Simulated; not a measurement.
Space group F-43m (No. 216). a = 4.525 Å, b = 4.525 Å, c = 4.525 Å, α = 90.00°, β = 90.00°, γ = 90.00°
| atom | site | symmetry | x | y | z |
| --- | --- | --- | --- | --- | --- |
| Ru | 4a | -43m | 0.0000 | 0.0000 | 0.0000 |
| N | 4c | -43m | 0.2500 | 0.2500 | 0.2500 |

Equation of state of this RuN structure (not necessarily the ground state), with shape and atoms relaxed at each volume where symmetry leaves them free. It has no gap at any of these volumes. Theory: DFT r2SCAN, scalar-relativistic, plane waves, PAW.

Settings: cutoff 500 eV, Γ-centred mesh 16×16×16 on the computed 2-atom cell, Gaussian smearing of 0.10 eV; no spin polarisation.

| V (Å³/atom) | E − E(largest V) (meV/atom) | P (GPa) |
| --- | --- | --- |
| 10.890 | 8.15 | 19.99 |
| 11.238 | -23.11 | 9.17 |
| 11.585 | -32.77 | 0.01 |
| 11.933 | -24.13 | -7.74 |
| 12.280 | 0.00 | -14.30 |

Problem. Fit a third-order Birch–Murnaghan equation to E(V).

Solution. V0 = 11.59 Å³/atom, B0 = 280 GPa, B0' = 4.5.

Spin polarisation was left out, and a magnetic state may lie lower.

Cost: 5 runs of about 1.4 core-minutes in all, on Arm Neoverse V2 (shared hosts).